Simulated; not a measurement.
# LuAs (Fm-3m): a series of runs, part 2 of 2

The steps go on from the part before.

### Step 5. Relaxation of cell and atoms, revPBE+D3(BJ)

Contents of input.yaml:

```yaml
crystal:
  lattice:
    - [0.0, 2.838190747, 2.838190747]
    - [2.838190747, 0.0, 2.838190747]
    - [2.838190747, 2.838190747, 0.0]
  atoms:
    - { symbol: Lu, position: [0.5, 0.5, 0.5] }
    - { symbol: As, position: [0.0, 0.0, 0.0] }
kpoints:
  mp_grid: { grid: [8, 8, 8] }
scf:
  occupations: { method: fermi_dirac, width: 0.05 }
hamiltonian:
  xc: revpbe
  dispersion: d3bj
  pseudopotentials: { kind: all_electron, lapw: { basis_error: 0.001 } }
output:
  forces: true
  stress: true
relax:
  f_tol: 0.005
  max_steps: 60
  cell: {}
```

Potentials or basis: all-electron LAPW, scalar-relativistic.

Launch:

```sh
> dft run input.yaml --threads 1 --pin off --max-ram 3072MiB --backend cpu --events-out ev --progress --plain --runs-dir out
```

What it wrote:

```text
Warning: RAYON_NUM_THREADS=1 ignored (pool sized by the plan → 1); use --threads N
The last accepted step is kept in <dir> (removed where the run ends without a failure and the disk answers)
LAPW: plane waves up to 8.337 Å⁻¹, error target 1.0e-3 eV per atom; small_component_spin mean_spin; As in spheres of 1.297 Å, 23 of its electrons in bands, Dirac shells []; Lu in spheres of 1.456 Å, 41 of its electrons in bands, Dirac shells [] (how accurate: hamiltonian.pseudopotentials.lapw.basis_error, Limitations)
Engine: dft, x86_64-unknown-linux-gnu
Pseudopotentials: kind: all_electron
Pseudopotential: Lu, LAPW, valence charge 41, lapw/all_electron/scalar/gaussian/Lu, Koelling and Harmon's equation, gaussian nucleus
Pseudopotential: As, LAPW, valence charge 23, lapw/all_electron/scalar/gaussian/As, Koelling and Harmon's equation, gaussian nucleus
Functional definition: revPBE
  parameter kappa = 1.245
  parameter beta = 0.06672455060314922
  exchange = pbe_x(kappa = kappa, mu = beta*pi^2/3)
  correlation = pbe_c(beta = beta)
Crystal: 2 atoms, lattice volume = 45.725 Å³
Basis set: ecut = 264.82388945645323 eV, 459 PW (Γ), exchange–correlation at level 2
Bands: 39, of which v1, the nominal top of the filled ones, is band 32 counted from 1 (31 counted from 0)
Symmetry: 48 space group operations
Space group: Fm-3m (ITA 225), of the structure as read, at distance tolerance 3.6e-5 Å
k-points: 29 of 512
Non-local potential: Lu, projectors of the file, none
Non-local potential: As, projectors of the file, none
Initial density: superposition of atomic densities (chi_scale 0.1, normalization cell, long waves kept (reshape's long-wave potential 0.00 eV rms))
Initial wavefunctions: plane waves of lowest kinetic energy (no species holds an atomic orbital)
Functional: x = revpbe(κ = 1.245, μ = 0.2195149727645171), c = pbe(β = 0.06672455060314922)
iter 1 solved again at ethr=1.74e-3 eV; its pass at ethr=1.00e-1 eV (dr2=1.12e0 eV) is discarded
SCF iter   1: F=—  HF=-457784.650963 eV  |F-HF|=—  |Δ(HF+E_count)|=         —  Δρ=3.44e-2  dr2=1.12e0  ethr=1.74e-3  ⟨swp⟩=2.0  Hψ=6844  notcnv=0
preconditioner: auto → none  [insulator: Δε(μ)=0.229 eV  Ē_g=14.020 eV  σ=0.050 eV  W_gap=0.82  n_scr=14 (ndim 8)  ℏωp=29.1 eV  f_vac=0.011  D(μ)=0.08/eV (n_scr^D=0)  ε∞_Penn≈5.3]
iter 2 solved again at ethr=2.32e-5 eV; its pass at ethr=1.74e-3 eV (dr2=1.49e-2 eV) is discarded
SCF iter   2: F=—  HF=-457784.389388 eV  |F-HF|=—  |Δ(HF+E_count)|=   2.62e-1  Δρ=7.56e-3  dr2=1.49e-2  ethr=2.32e-5  ⟨swp⟩=2.0  Hψ=5784  notcnv=0
SCF iter   3: F=—  HF=-457784.326858 eV  |F-HF|=—  |Δ(HF+E_count)|=   6.25e-2  Δρ=5.82e-3  dr2=2.00e-2  ethr=2.32e-5  ⟨swp⟩=3.0  Hψ=3793  notcnv=0
SCF iter   4: F=—  HF=-457784.317575 eV  |F-HF|=—  |Δ(HF+E_count)|=         —  Δρ=3.40e-3  dr2=6.98e-3  ethr=2.32e-5  ⟨swp⟩=2.0  Hψ=3365  notcnv=0
the basis was enlarged: its passes take 134.0 KiB over the memory plan, 1 of 1 planned eigensolver slots
SCF iter   5: F=—  HF=-457784.319351 eV  |F-HF|=—  |Δ(HF+E_count)|=   1.78e-3  Δρ=8.22e-4  dr2=2.72e-4  ethr=1.09e-5  ⟨swp⟩=2.0  Hψ=3358  notcnv=0
SCF iter   6: F=—  HF=-457784.319429 eV  |F-HF|=—  |Δ(HF+E_count)|=   7.81e-5  Δρ=1.52e-4  dr2=7.45e-6  ethr=4.25e-7  ⟨swp⟩=2.3  Hψ=3376  notcnv=0
SCF iter   7: F=—  HF=-457784.319440 eV  |F-HF|=—  |Δ(HF+E_count)|=   1.06e-5  Δρ=1.26e-5  dr2=5.52e-8  ethr=1.16e-8  ⟨swp⟩=3.0  Hψ=3479  notcnv=0
SCF iter   8: F=-457784.319440 eV  HF=-457784.319440 eV  |F-HF|=1.75e-9  |Δ(HF+E_count)|=   1.12e-8  Δρ=2.85e-6  dr2=2.67e-9  ethr=8.62e-11  ⟨swp⟩=3.0  Hψ=3461  notcnv=0
SCF 1 converged in 8 iterations: F = -457784.319440 eV  dr2 = 2.67e-9
relax step   1: F+E_penalty+E_count = -457784.31943968 eV  Δ(F+E_penalty+E_count) = +0.000e0 eV  max|allowed force component| = 3.698e-30 eV/Å  Δτ_max = 0.0000 Å  P = -3.156 GPa  Ω = 45.725 Å³  (8 SCF iters, accepted)
Crystal: 2 atoms, lattice volume = 42.039 Å³
Basis set: ecut = 280.08662826552614 eV, 459 PW (Γ), exchange–correlation at level 2
Initial density: handed on by an earlier stage of this run
Initial wavefunctions: those handed on with the density
[... 19 lines left out ...]
SCF iter   3: F=—  HF=-457784.337317 eV  |F-HF|=—  |Δ(HF+E_count)|=   6.72e-5  Δρ=1.51e-4  dr2=1.36e-5  ethr=1.07e-7  ⟨swp⟩=2.0  Hψ=3362  notcnv=0
SCF iter   4: F=—  HF=-457784.337318 eV  |F-HF|=—  |Δ(HF+E_count)|=   7.78e-7  Δρ=8.38e-5  dr2=4.90e-6  ethr=2.12e-8  ⟨swp⟩=2.0  Hψ=3362  notcnv=0
SCF iter   5: F=—  HF=-457784.337312 eV  |F-HF|=—  |Δ(HF+E_count)|=   5.64e-6  Δρ=2.45e-5  dr2=2.43e-7  ethr=7.66e-9  ⟨swp⟩=2.0  Hψ=3362  notcnv=0
SCF iter   6: F=-457784.337312 eV  HF=-457784.337312 eV  |F-HF|=1.97e-8  |Δ(HF+E_count)|=   4.08e-8  Δρ=8.06e-6  dr2=1.69e-8  ethr=3.80e-10  ⟨swp⟩=2.0  Hψ=3362  notcnv=0
SCF 3 converged in 6 iterations: F = -457784.337312 eV  dr2 = 1.69e-8
relax step   3: F+E_penalty+E_count = -457784.33731216 eV  Δ(F+E_penalty+E_count) = -1.787e-2 eV  max|allowed force component| = 2.597e-30 eV/Å  Δτ_max = 0.0000 Å  P = -0.217 GPa  Ω = 44.072 Å³  (6 SCF iters, accepted)
Crystal: 2 atoms, lattice volume = 43.955 Å³
Basis set: ecut = 271.8878909662386 eV, 459 PW (Γ), exchange–correlation at level 2
iter 1 solved again at ethr=1.36e-8 eV; its pass at ethr=1.00e-1 eV (dr2=8.73e-6 eV) is discarded
SCF iter   1: F=—  HF=-457784.337392 eV  |F-HF|=—  |Δ(HF+E_count)|=         —  Δρ=1.01e-4  dr2=9.47e-6  ethr=1.36e-8  ⟨swp⟩=4.1  Hψ=5779  notcnv=0
preconditioner: auto → none  [insulator: Δε(μ)=0.349 eV  Ē_g=21.403 eV  σ=0.050 eV  W_gap=0.56  n_scr=14 (ndim 8)  ℏωp=34.5 eV  f_vac=0.050  D(μ)=0.29/eV (n_scr^D=0)  ε∞_Penn≈3.6]
iter 2 solved again at ethr=3.26e-10 eV; its pass at ethr=1.36e-8 eV (dr2=2.09e-7 eV) is discarded
SCF iter   2: F=—  HF=-457784.337387 eV  |F-HF|=—  |Δ(HF+E_count)|=   4.42e-6  Δρ=1.82e-5  dr2=2.09e-7  ethr=3.26e-10  ⟨swp⟩=2.0  Hψ=5654  notcnv=0
SCF iter   3: F=-457784.337387 eV  HF=-457784.337387 eV  |F-HF|=3.50e-8  |Δ(HF+E_count)|=   2.17e-7  Δρ=7.57e-6  dr2=4.04e-8  ethr=3.26e-10  ⟨swp⟩=2.0  Hψ=3362  notcnv=0
SCF 4 converged in 3 iterations: F = -457784.337387 eV  dr2 = 4.04e-8
relax step   4: F+E_penalty+E_count = -457784.33738713 eV  Δ(F+E_penalty+E_count) = -7.498e-5 eV  max|allowed force component| = 2.712e-30 eV/Å  Δτ_max = 0.0000 Å  P = +0.012 GPa  Ω = 43.955 Å³  (3 SCF iters, accepted)
iter 1 solved again at ethr=6.31e-11 eV; its pass at ethr=1.00e-1 eV (dr2=4.04e-8 eV) is discarded
SCF iter   1: F=—  HF=-457784.337387 eV  |F-HF|=—  |Δ(HF+E_count)|=         —  Δρ=7.57e-6  dr2=4.04e-8  ethr=6.31e-11  ⟨swp⟩=3.1  Hψ=5425  notcnv=0
preconditioner: auto → none  [insulator: Δε(μ)=0.350 eV  Ē_g=21.404 eV  σ=0.050 eV  W_gap=0.56  n_scr=14 (ndim 8)  ℏωp=34.5 eV  f_vac=0.050  D(μ)=0.29/eV (n_scr^D=0)  ε∞_Penn≈3.6]
SCF iter   2: F=-457784.337387 eV  HF=-457784.337387 eV  |F-HF|=6.75e-9  |Δ(HF+E_count)|=   1.68e-8  Δρ=3.63e-6  dr2=7.94e-9  ethr=6.31e-11  ⟨swp⟩=2.0  Hψ=3362  notcnv=0
SCF 5 converged in 2 iterations: F = -457784.337387 eV  dr2 = 7.94e-9
relax step   5: F+E_penalty+E_count = -457784.33738710 eV  Δ(F+E_penalty+E_count) = +3.213e-8 eV  max|allowed force component| = 2.712e-30 eV/Å  Δτ_max = 0.0000 Å  P = +0.013 GPa  Ω = 43.955 Å³  stress off target by 1.29e-2 GPa  SCF on the basis re-selected at this cell (its energy is not comparable with the rows above)  (2 SCF iters)
basis re-selected at this cell: Δ(F+E_penalty+E_count) = +3.213e-8 eV, ΔP = +0.000 GPa vs the last step (what re-selecting the basis moved, after the strain that the cell walked since its last selection, with what the two solves' SCF thresholds leave and, on support functions, any second-order correction that the steps lacked; it is no measure of the basis error at this ecutwfc). This SCF's stress stands 1.29e-2 GPa from its target on what of the cell is left free (relax.cell.stress_tol is 5.00e-2 GPa) and its largest allowed force component is 2.71e-30 eV/Å (relax.f_tol is 5.00e-3 eV/Å): within both
SCF converged after 2 iterations
Free energy (F): -457784.337387 eV
Harris-Foulkes:  -457784.337387 eV  (|F-HF|=6.75e-9)
Internal energy: -457784.335135 eV  (E = F + TS)
E sigma→0 (E₀):  -457784.336261 eV
Entropy (-TS):   -0.002252 eV (-1.126 meV/atom)
Fermi energy:    15.327049 eV
--- Per-component energies (eV) ---
  E_band       = -4851.827101
  E_kinetic    = 502430.880928
  E_xc         = -10507.201313
  E_electrostatic = -949706.376496  (all electrons and nuclei)
  E_disp       = -1.638254  (pairwise vdW)
  E_smearing   = -0.002252  (= −TS)
  E_closure    = 0.000000  (closes the sum)
  E_atoms      = -457771.331074  (free atoms, spherical and without spin; not in F)
  Σ components = -457784.337387   (vs F -457784.337387, Δ=0.00e0)
  Basis errors (estimates in eV, not in F): energy 3.8e-4 per atom: plane waves 3.4e-4 (1.9e-4 summed), levels above the bands 8.5e-74, relativity 5.4e-8, radial functions 4.2e-5, core shells 4.8e-8; eigenvalues (radial functions only) 1.1e-6; not estimated: angular momenta, meshes, grids; target (lapw.basis_error) 1.0e-3; muffin-tin radii As 1.280 Å, Lu 1.437 Å
--- Forces (eV/Å), atoms counted from 1 ---
  atom   1  Lu    -0.00000000    -0.00000000    -0.00000000
  atom   2  As     0.00000000    -0.00000000    -0.00000000
  max |Σ_I F_I| component: 4.57e-30 eV/Å
--- Stress (GPa, compression-positive) ---
        0.012894       0.000000      -0.000000
        0.000000       0.012894      -0.000000
       -0.000000      -0.000000       0.012894
  P = ⅓ Tr σ = 0.0129 GPa (0.129 kbar)
--- Relaxed structure (4 steps of the walk, 3 accepted, 1 SCFs on fresh bases) ---
  F+E_penalty+E_count = -457784.33738710 eV   max|allowed force component| = 2.712e-30 eV/Å   (the final SCF, on the basis selected at the relaxed cell)
  cell:  # Å, volume = 43.9547 Å³
    - [2.929838918914964e-34, 2.8010781561990656, 2.8010781561990656]
    - [2.8010781561990656, 5.095372032895591e-34, 2.8010781561990656]
    - [2.8010781561990656, 2.8010781561990656, -8.789516756744894e-34]
  atoms:
    - { symbol: Lu, position: [0.5, 0.5, 0.5] }
    - { symbol: As, position: [-8.076141527125721e-48, 7.995781909940391e-48, 9.36189540209101e-48] }
```

Run time: 24 s. Hardware: 1 thread of Intel Xeon Platinum 8488C (Sapphire Rapids), shared host; peak memory 0.44 GiB.

What came out:

```
Free energy                            : -457784.3374 eV
Relaxed volume                         : 21.98 Å³/atom
Relaxed cell                           : a = 3.961 Å, b = 3.961 Å, c = 3.961 Å, α = 60.00°, β = 60.00°, γ = 60.00°
Space group after relaxing (to 0.05 Å) : Fm-3m (No. 225)
Energy gained by relaxing              : 9.0 meV/atom
Ionic steps                            : 4
Pressure after relaxing                : 0.0 GPa
```

Step by step:
| step | energy change (eV) | largest force (eV/Å) | volume (Å³) |
| --- | --- | --- | --- |
| 1 | 0.0000 | 0.0000 | 45.73 |
| 2 | -0.0179 | 0.0000 | 44.07 |
| 3 | -0.0179 | 0.0000 | 43.95 |
| 4 | -0.0179 | 0.0000 | 43.95 |

Final structure:
```
Lu As
1.0
     0.00000    2.80108    2.80108
     2.80108    0.00000    2.80108
     2.80108    2.80108    0.00000
Lu As
1 1
Direct
  0.50000 0.50000 0.50000
  0.00000 0.00000 0.00000
```

The run has no spin-orbit coupling, so splittings on Lu are missing.

### Step 6. Relaxation of cell and atoms, revPBE+D4

input.yaml, as its differences from that of step 5:

```diff
@@ -14,3 +14,3 @@
   xc: revpbe
-  dispersion: d3bj
+  dispersion: d4
   pseudopotentials: { kind: all_electron, lapw: { basis_error: 0.001 } }
@@ -20,3 +20,3 @@
 relax:
-  f_tol: 0.005
+  f_tol: 0.01
   max_steps: 60
```

Potentials or basis: all-electron LAPW, scalar-relativistic.

Launch:

```sh
> dft run input.yaml --threads 1 --pin off --max-ram 3072MiB --backend cpu --events-out ev --progress --plain --runs-dir out
```

What it wrote:

```text
Warning: RAYON_NUM_THREADS=1 ignored (pool sized by the plan → 1); use --threads N
[... 1 set-up line as earlier in the session ...]
LAPW: plane waves up to 8.337 Å⁻¹, error target 1.0e-3 eV per atom; small_component_spin mean_spin; As in spheres of 1.297 Å, 23 of its electrons in bands, Dirac shells []; Lu in spheres of 1.456 Å, 41 of its electrons in bands, Dirac shells [] (how accurate: hamiltonian.pseudopotentials.lapw.basis_error, Limitations)
[... 9 set-up lines as earlier in the session ...]
Crystal: 2 atoms, lattice volume = 45.725 Å³
Basis set: ecut = 264.82388945645323 eV, 459 PW (Γ), exchange–correlation at level 2
Bands: 39, of which v1, the nominal top of the filled ones, is band 32 counted from 1 (31 counted from 0)
[... 2 set-up lines as earlier in the session ...]
k-points: 29 of 512
[... 5 set-up lines as earlier in the session ...]
iter 1 solved again at ethr=1.74e-3 eV; its pass at ethr=1.00e-1 eV (dr2=1.12e0 eV) is discarded
SCF iter   1: F=—  HF=-457784.104820 eV  |F-HF|=—  |Δ(HF+E_count)|=         —  Δρ=3.44e-2  dr2=1.12e0  ethr=1.74e-3  ⟨swp⟩=2.0  Hψ=6844  notcnv=0
preconditioner: auto → none  [insulator: Δε(μ)=0.229 eV  Ē_g=14.020 eV  σ=0.050 eV  W_gap=0.82  n_scr=14 (ndim 8)  ℏωp=29.1 eV  f_vac=0.011  D(μ)=0.08/eV (n_scr^D=0)  ε∞_Penn≈5.3]
[... 36 lines left out ...]
SCF iter   6: F=-457783.776227 eV  HF=-457783.776227 eV  |F-HF|=1.63e-9  |Δ(HF+E_count)|=   5.29e-8  Δρ=2.79e-6  dr2=1.81e-9  ethr=2.48e-11  ⟨swp⟩=2.2  Hψ=3376  notcnv=0
SCF 3 converged in 6 iterations: F = -457783.776227 eV  dr2 = 1.81e-9
relax step   3: F+E_penalty+E_count = -457783.77622659 eV  Δ(F+E_penalty+E_count) = -2.929e-3 eV  max|allowed force component| = 3.287e-30 eV/Å  Δτ_max = 0.0000 Å  P = -0.036 GPa  Ω = 45.023 Å³  (6 SCF iters, accepted)
iter 1 solved again at ethr=2.82e-12 eV; its pass at ethr=1.00e-1 eV (dr2=1.81e-9 eV) is discarded
SCF iter   1: F=—  HF=-457783.776226 eV  |F-HF|=—  |Δ(HF+E_count)|=         —  Δρ=2.79e-6  dr2=1.81e-9  ethr=8.03e-12 (applied; sched 2.82e-12)  ⟨swp⟩=5.2  Hψ=5750  notcnv=0
preconditioner: auto → none  [insulator: Δε(μ)=0.412 eV  Ē_g=21.315 eV  σ=0.050 eV  W_gap=0.57  n_scr=14 (ndim 8)  ℏωp=34.1 eV  f_vac=0.050  D(μ)=0.30/eV (n_scr^D=0)  ε∞_Penn≈3.6]
SCF iter   2: F=-457783.776226 eV  HF=-457783.776226 eV  |F-HF|=4.07e-10  |Δ(HF+E_count)|=   3.63e-8  Δρ=1.49e-6  dr2=5.32e-10  ethr=8.85e-12 (applied; sched 2.82e-12)  ⟨swp⟩=2.1  Hψ=3368  notcnv=0
SCF 4 converged in 2 iterations: F = -457783.776226 eV  dr2 = 5.32e-10
relax step   4: F+E_penalty+E_count = -457783.77622648 eV  Δ(F+E_penalty+E_count) = +1.071e-7 eV  max|allowed force component| = 2.630e-30 eV/Å  Δτ_max = 0.0000 Å  P = -0.036 GPa  Ω = 45.023 Å³  stress off target by 3.62e-2 GPa  SCF on the basis re-selected at this cell (its energy is not comparable with the rows above)  (2 SCF iters)
basis re-selected at this cell: Δ(F+E_penalty+E_count) = +1.071e-7 eV, ΔP = -0.000 GPa vs the last step (what re-selecting the basis moved, after the strain that the cell walked since its last selection, with what the two solves' SCF thresholds leave and, on support functions, any second-order correction that the steps lacked; it is no measure of the basis error at this ecutwfc). This SCF's stress stands 3.62e-2 GPa from its target on what of the cell is left free (relax.cell.stress_tol is 5.00e-2 GPa) and its largest allowed force component is 2.63e-30 eV/Å (relax.f_tol is 1.00e-2 eV/Å): within both
SCF converged after 2 iterations
Free energy (F): -457783.776226 eV
Harris-Foulkes:  -457783.776226 eV  (|F-HF|=4.07e-10)
Internal energy: -457783.773902 eV  (E = F + TS)
E sigma→0 (E₀):  -457783.775064 eV
Entropy (-TS):   -0.002324 eV (-1.162 meV/atom)
Fermi energy:    14.895978 eV
--- Per-component energies (eV) ---
  E_band       = -4880.975015
  E_kinetic    = 502429.059868
  E_xc         = -10506.806974
  E_electrostatic = -949704.983869  (all electrons and nuclei)
  E_disp       = -1.042928  (pairwise vdW)
  E_smearing   = -0.002324  (= −TS)
  E_closure    = 0.000000  (closes the sum)
  E_atoms      = -457771.331074  (free atoms, spherical and without spin; not in F)
  Σ components = -457783.776226   (vs F -457783.776226, Δ=0.00e0)
  Basis errors (estimates in eV, not in F): energy 3.7e-4 per atom: plane waves 3.2e-4 (1.8e-4 summed), levels above the bands 1.4e-73, relativity 5.1e-8, radial functions 4.4e-5, core shells 3.7e-8; eigenvalues (radial functions only) 9.8e-7; not estimated: angular momenta, meshes, grids; target (lapw.basis_error) 1.0e-3; muffin-tin radii As 1.290 Å, Lu 1.448 Å
--- Forces (eV/Å), atoms counted from 1 ---
  atom   1  Lu    -0.00000000     0.00000000     0.00000000
  atom   2  As     0.00000000    -0.00000000     0.00000000
  max |Σ_I F_I| component: 3.68e-30 eV/Å
--- Stress (GPa, compression-positive) ---
       -0.036246      -0.000000      -0.000000
       -0.000000      -0.036246      -0.000000
       -0.000000      -0.000000      -0.036246
  P = ⅓ Tr σ = -0.0362 GPa (-0.362 kbar)
--- Relaxed structure (3 steps of the walk, 2 accepted, 1 SCFs on fresh bases) ---
  F+E_penalty+E_count = -457783.77622648 eV   max|allowed force component| = 2.630e-30 eV/Å   (the final SCF, on the basis selected at the relaxed cell)
  cell:  # Å, volume = 45.0226 Å³
    - [0.0, 2.8235815292770337, 2.8235815292770337]
    - [2.8235815292770337, 3.8215290246716924e-35, 2.8235815292770337]
    - [2.8235815292770337, 2.8235815292770337, 2.675070317270185e-34]
  atoms:
    - { symbol: Lu, position: [0.5, 0.5, 0.5] }
    - { symbol: As, position: [-2.6116875585232422e-48, 2.5313279413379116e-48, 2.933126027264564e-48] }
```

Wall time 20 s (1 thread of Intel Xeon Platinum 8488C (Sapphire Rapids), shared host); peak memory 0.44 GiB.

What came out:

```yaml
Free_energy: -457783.7762 eV
Relaxed_volume: 22.51 Å³/atom
Relaxed_cell: a = 3.993 Å, b = 3.993 Å, c = 3.993 Å, α = 60.00°, β = 60.00°, γ = 60.00°
Space_group_after_relaxing_to_0.05_Å: Fm-3m (No. 225)
Energy_gained_by_relaxing: 1.5 meV/atom
Ionic_steps: 3
Pressure_after_relaxing: 0.0 GPa
```

Step by step:
```csv
step,energy change (eV),largest force (eV/Å),volume (Å³)
1,0.0000,0.0000,45.73
2,-0.0029,0.0000,45.02
3,-0.0029,0.0000,45.02
```

Final structure:
```xyz
2
Lattice="0.0000 2.8236 2.8236 2.8236 0.0000 2.8236 2.8236 2.8236 0.0000" Properties=species:S:1:pos:R:3 pbc="T T T"
Lu    2.8236    2.8236    2.8236
As    0.0000    0.0000    0.0000
```

Spin-orbit coupling is left out, which matters for the levels of Lu.

### Step 7. The runs side by side

```tsv
task	level	cell	cutoff (eV)	smearing	gap on the mesh (eV)	pressure (GPa)	relaxed volume (Å³/atom)
single point	PBE	as given	244	gaussian 0.018 eV	none	0.9	-
single point	PBE	as given	244	gaussian 0.022 eV	none	0.9	-
single point	PBE	as given	244	gaussian 0.03 eV	none	0.9	-
relaxation of cell and atoms	revPBE+D3(BJ)	relaxed	-	fermi-dirac 0.05 eV	-	0.0	21.98
relaxation of cell and atoms	revPBE+D4	relaxed	-	fermi-dirac 0.05 eV	-	0.0	22.51
```

Alike in all rows: potentials or basis all-electron LAPW, scalar-relativistic; no spin polarisation; k mesh 8 × 8 × 8; basis error allowed 0.001 eV/atom.

Every run on the cell as given and a fine mesh finds a metal.

Compare energies only between runs with the same functional and basis.
